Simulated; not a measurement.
Input and command of a calculation (plane waves; scalar-relativistic PAW potentials unless the input names others):

```yaml
crystal:
  lattice:
    - [7.4551384813, 0.0, 0.0]
    - [-3.7275692406, 6.4563393135, 0.0]
    - [0.0, 0.0, 4.3787249812]
  atoms:
    - { symbol: S, position: [0.1150398689, 0.1150398689, 0.5], spin: 2.0 }
    - { symbol: S, position: [0.4552722262, 0.6851521634, 0.7386674018] }
    - { symbol: S, position: [0.6851521634, 0.4552722262, 0.2613325982] }
    - { symbol: S, position: [0.8849601311, 0.0, 0.1666666667] }
    - { symbol: S, position: [0.2298799372, 0.5447277738, 0.0720007352] }
    - { symbol: S, position: [0.3148478366, 0.7701200628, 0.4053340685] }
    - { symbol: S, position: [0.5447277738, 0.2298799372, 0.9279992648] }
    - { symbol: S, position: [0.7701200628, 0.3148478366, 0.5946659315] }
    - { symbol: S, position: [0.0, 0.8849601311, 0.8333333333] }
basis:
  ecutwfc: 420
kpoints:
  mp_grid: { grid: [6, 6, 6] }
hamiltonian:
  xc: pbesol
scf:
  occupations: { method: gaussian, width: 0.02 }
  max_iter: 60
output:
  forces: true
  eigenvalues: true
  stress: true
```

```bash
dft run input.yaml --threads 2 --pin off --max-ram 5120MiB --backend cpu --events-out ev --progress --plain --runs-dir out
```

**Question.** What will the program do with this input?

**Answer.** The program refuses it, because of a moment without spin polarisation (crystal.atoms[0].spin: not typed → 2.0). Without that key it is accepted.

Abridged log:
```
Error: inconsistent input (magnetization.spin_polarized): false but per-atom `spin:`, `per_species`, `initial_magnetization`, `magnetic_field`, or `spin_locking` is set
```